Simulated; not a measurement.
Theory: DFT PBE, scalar-relativistic, plane waves, PAW. All cells share a 420 eV cutoff and Γ-centred k meshes spaced about 0.3 Å⁻¹ or finer (0.25 for metals, 2π included). No spin polarisation.

A is a structure of Ge2Mo on record, a cell as deposited in COD. B is the lowest cell that a search over 28 trial structures found without seeing A, relaxed at this level.

A. Space group Pnma (No. 62), orthorhombic, a = 6.343 Å, b = 3.451 Å, c = 8.582 Å. Ge on its first site is surrounded by 2 Ge at 2.53 Å, 4 Mo at 2.57–2.69 Å, 2 Ge at 2.69 Å and 1 Ge at 3.09 Å; around Ge on its second site lie 4 Mo at 2.65–2.69 Å, 2 Ge at 2.69 Å, 1 Mo at 2.86 Å and 3 Ge at 2.96–3.09 Å; Mo has 8 Ge at 2.57–2.69 Å and 1 Ge at 2.86 Å.

B. Space group I4/mmm (No. 139), tetragonal, a = 3.336 Å, c = 8.288 Å. Ge is surrounded by 5 Ge at 2.68–2.78 Å, 5 Mo at 2.71–2.80 Å and 4 Ge at 3.34 Å; Mo has 10 Ge at 2.71–2.80 Å and 4 Mo at 3.34 Å.

Question: Did the search find A's structure, and how do the energies compare once A is relaxed?

Answer: The two differ. A relaxes to Pnma (No. 62), 21 meV/atom lower than B; its volume changes by 2.4 % to 16.02 Å³/atom. The search missed it, and its leader isn't the ground state at this level.

For metals, differences of a few meV/atom aren't resolved. Some types were kept out of the candidates beforehand, so the set may lack a known form.

Run times: of two of the runs behind this (PBE cell relaxation; inputs of 3 to 12 atoms), the shorter took 72 s of wall time and the longer 7.4 min, on one thread of Intel Xeon Platinum 8259CL (Skylake/Cascade Lake). Launch command: `dft run input.yaml --threads 1 --pin off --max-ram 2560MiB --backend cpu --events-out ev --progress --plain --runs-dir out`. The hosts were shared, and the program was a development build.
